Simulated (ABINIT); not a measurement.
The system is ZrS.

```
CELL_PARAMETERS angstrom
0.00000 2.62500 2.62500
2.62500 0.00000 2.62500
2.62500 2.62500 0.00000
ATOMIC_POSITIONS crystal
Zr 0.00000 0.00000 0.00000
S 0.50000 0.50000 0.50000
```

Base run:

- Program: ABINIT 10.8.3 (patched build)
- Functional: LDA
- Potentials or basis: JTH PAW LDA v2.0
- Cutoff: 544 eV
- k mesh: 9 × 9 × 9
- Occupations: fermi-dirac, width 0.05 eV
- Spin: no spin polarisation

Its results: band gap on the k mesh none (metal or under the smearing width); pressure -9.3 GPa.

Problem. The run is repeated on the same cell with these changes: k mesh from 9 × 9 × 9 to 5 × 5 × 5. What comes out?

Solution. Band gap on the k mesh none (metal or under the smearing width); pressure -9.8 GPa.

Caveats: some runs use coarse meshes.

Wall time of the runs with 2 atoms in the input: LDA single point, 5.2 s; LDA band structure, 40 s. They ran on one thread of Arm Neoverse V1. Each time covers all that its run computed. The hosts were shared with other jobs, which can slow a run.
